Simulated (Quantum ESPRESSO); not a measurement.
Crystal: LaP.

```
La P
1.0
     0.00000    3.01250    3.01250
     3.01250    0.00000    3.01250
     3.01250    3.01250    0.00000
La P
1 1
Direct
  0.00000 0.00000 0.00000
  0.50000 0.50000 0.50000
```

| Property | Result |
| --- | --- |
| Program | Quantum ESPRESSO 7.5 |
| Task | single point |
| Functional | PBEsol |
| Potentials or basis | GBRV 1.5 PBEsol |
| Cutoff | 612 eV |
| Density cutoff | 4898 eV |
| k mesh | 8 × 8 × 8 |
| Occupations | fermi-dirac, width 0.05 eV |
| Spin | no spin polarisation |

On this cell: pressure -1.7 GPa; largest force zero by symmetry; band gap on the k mesh none (metal or under the smearing width).

The same run follows on a disturbed copy (atoms moved at random, drawn with an rms of 0.05 Å):

```
La P
1.0
     0.00000    3.01250    3.01250
     3.01250    0.00000    3.01250
     3.01250    3.01250    0.00000
La P
1 1
Direct
  0.01133 0.99369 0.99740
  0.48701 0.49990 0.50433
```

What does the disturbed cell give?

The energy (extrapolated to zero smearing) moves by +3.8 meV/atom; pressure -1.6 GPa; largest force 0.200 eV/Å; band gap on the k mesh none (metal or under the smearing width).

Forces in eV/Å, atoms in the order of the input:
```
La   0.092 -0.123 -0.128
P   -0.092  0.123  0.128
```

Stress tensor (GPa, compression positive):
```
-1.68  0.06  0.06
 0.06 -1.57 -0.08
 0.06 -0.08 -1.55
```

Cost: of two timed runs behind this (PBEsol single point; inputs of 2 atoms), the shorter took 34 s of wall time and the longer 59 s, on 2 MPI ranks of AMD EPYC 7R43 (Zen 3) or Intel Xeon 6975P-C (Granite Rapids). Launch command of the longer: `OMP_NUM_THREADS=1 mpirun -n 2 pw.x -nk 2 -in pw.in > pw.out`. The hosts were shared with other jobs.
